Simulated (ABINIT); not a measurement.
YN:

```
Y N
1.0
     0.00000    2.64799    2.64799
     2.64799    0.00000    2.64799
     2.64799    2.64799    0.00000
Y N
1 1
Direct
  0.00000 0.00000 0.00000
  0.25000 0.25000 0.25000
```

The cell comes from a database or a generator and needn't be the stable form of this composition.

Program: ABINIT 10.8.3 (patched build). Alike in all runs: no spin polarisation; cell as given.

Order these runs on this cell by their band gap on the k mesh, lowest first.
A. level r2SCAN; potentials or basis JTH PAW PBE v2.0; k mesh 9 × 9 × 9; cutoff (eV) 844; smearing fermi-dirac 0.05 eV; fine-grid cutoff 1442.2 eV
B. level TB-mBJ; potentials or basis JTH PAW LDA v2.0; k mesh 9 × 9 × 9; cutoff (eV) 844; smearing fermi-dirac 0.05 eV; fine-grid cutoff 1442.2 eV
C. level HSE06; potentials or basis PseudoDojo NC SR PBE v0.4.1 standard; k mesh 6 × 6 × 6; cutoff (eV) 952; smearing fixed; most SCF steps 60
D. level PBE; potentials or basis JTH PAW PBE v2.0; k mesh 9 × 9 × 9; cutoff (eV) 707; smearing fermi-dirac 0.05 eV; fine-grid cutoff 1306.15 eV
E. level PBE0; potentials or basis PseudoDojo NC SR PBE v0.4.1 standard; k mesh 6 × 6 × 6; cutoff (eV) 952; smearing fixed; most SCF steps 60

D (2.10 eV), A (2.46 eV), C (2.99 eV), B (3.53 eV), E (3.70 eV).

Caveats: Libxc's HSE differs a little from that of other programs (some runs); an odd mesh through Γ misses points on the zone boundary, where band edges often lie (some runs); the constant c of TB-mBJ comes from the pseudo density here, which moves gaps by up to 0.3 eV between sets of potentials (some runs).

A k mesh can miss the band edges, odd and even meshes differently.

Wall-clock times with 2 atoms in the input: PBE single point, 13 s on one thread; r2SCAN band structure, 2 min on one thread; TB-mBJ band structure, 4 min on one thread; PBE0 single point, 29 min on 8 MPI ranks; HSE06 single point, 34 min on 8 MPI ranks. They ran on various AMD EPYC and Arm Neoverse processors. Launch command of the longest: `mpirun --bind-to none -np 8 abinit run.abi > log 2>&1`. This isn't a like-for-like benchmark. The hosts were shared, so the times are rough.
